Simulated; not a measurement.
## Al2Pt: estimating a transition pressure

Computed with an electronic-structure code, DFT PBE, scalar-relativistic, plane waves, PAW. All cells share a 420 eV cutoff and Γ-centred k meshes spaced about 0.3 Å⁻¹ or finer (0.25 for metals, 2π included). No spin polarisation.

All energies are static (0 K, no zero-point motion). A is the lowest cell of a structure search and has the structure of a cell as deposited in COD; the others are further forms relaxed alike. Coordination counts all near atoms (those within 1.25 times the shortest distance at each site; a plus sign parts nearer from farther groups).

```csv
form,structure,conventional cell,coordination,V (Å³/atom),E over A (meV/atom)
A,"fluorite type, Fm-3m",a = 5.946 Å,"Al 4+6, Pt 8",17.52,0
B,I4/mcm,"a = 6.077 Å, c = 5.342 Å","Al 5+10, Pt 10",16.44,201
C,I4/mmm,"a = 3.413 Å, c = 7.903 Å","Al 10, Pt 10",15.35,172
```

Problem. Which form overtakes A first under pressure, and at about what pressure, if compression is neglected?

Solution. With H = E + PV and fixed volumes, the enthalpies cross at P = ΔE/(V_A − V), and 1 eV/Å³ = 160.2 GPa. For B: 0.201 eV / 1.08 Å³ = 30 GPa. For C: 0.172 eV / 2.17 Å³ = 13 GPa. C comes first. The more open form is usually the softer one, so ΔV shrinks under load and the true crossing tends to lie higher; other dense phases may step in before it.

For metals, differences of a few meV/atom aren't resolved. Spin–orbit coupling, which can matter for Pt, is left out. With atoms moved at random, A came back. B and C had no clear such test and can be saddle points. Some candidate types were left out of the draw beforehand, so a known form may be missing.

Wall times, where recorded: PBE cell relaxation (5 runs, 3 to 6 atoms), 3.3 to 15 s each on one thread; PBE phonon run, 18 s on 3 threads. They ran on AMD EPYC 9R45 (Zen 5). Launch command of the longest: `dft run input.yaml --threads 3 --pin off --max-ram 7680MiB --backend cpu --events-out ev --progress --plain --runs-dir out`. The times give a sense of scale, and aren't a controlled comparison. The hosts were shared, so the times are rough. The program was a development build.
